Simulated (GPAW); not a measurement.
Cu3N in GPAW: convergence with k mesh

Crystal: Cu3N.

```
Cu N
1.0
     3.80700    0.00000    0.00000
     0.00000    3.80700    0.00000
     0.00000    0.00000    3.80700
Cu N
3 1
Direct
  0.00000 0.00000 0.50000
  0.00000 0.50000 0.00000
  0.50000 0.00000 0.00000
  0.00000 0.00000 0.00000
```

```yaml
Program: GPAW 26.7.0
Task: convergence study
Functional: LDA
Potentials_or_basis: the program's PAW data sets (release 1.2.1) made for this functional
Cutoff: 800 eV
Basis: pw
k_mesh: 2 × 2 × 2
Occupations: fermi-dirac, width 0.05 eV
Spin: no spin polarisation
```

These are the settings of the first run; the series varies k mesh, with any setting tied to it.

Hardware: 1 thread of Intel(R) Xeon(R) Platinum 8488C (Sapphire Rapids) (shared host).

Q: The values tried are 2 × 2 × 2, 3 × 3 × 3, 4 × 4 × 4, 5 × 5 × 5, 6 × 6 × 6, 8 × 8 × 8, 9 × 9 × 9, loosest first. From which on does the energy stay within 1 meV/atom of the tightest run that finished?

A: From 8 × 8 × 8 on.

```tsv
k mesh	energy less the tightest run, at zero smearing (meV/atom)	pressure (GPa)	gap on the mesh (eV)	SCF cycles	CPU time (s)	peak memory (GiB)
2 × 2 × 2	276.32	-5.10	0.089	12	7.4	0.18
3 × 3 × 3	-20.23	-8.63	1.663	11	6.9	0.17
4 × 4 × 4	15.15	-7.40	0.180	11	13	0.19
5 × 5 × 5	-3.65	-8.17	1.430	11	13	0.19
6 × 6 × 6	2.70	-7.84	0.200	11	24	0.2
8 × 8 × 8	0.87	-7.95	0.205	11	39	0.24
9 × 9 × 9	0.00	-8.00	0.738	11	39	0.24
```

Against the tightest run, the pressure stays within 0.1 GPa from 8 × 8 × 8 on. Not settled before the last step: the gap on the mesh (to 0.01 eV). Meshes of other sizes hit other points, so gaps and Fermi surfaces needn't settle smoothly. The tightest run that finished is the yardstick and may itself not be fully converged.

Caveat, for the tightest run too: with these Cu and Au data sets, volumes or pressures lay over 1.5 % or 2 GPa off other programs in two to four cells of ten; an odd mesh through Γ misses points on the zone boundary, where band edges often lie.
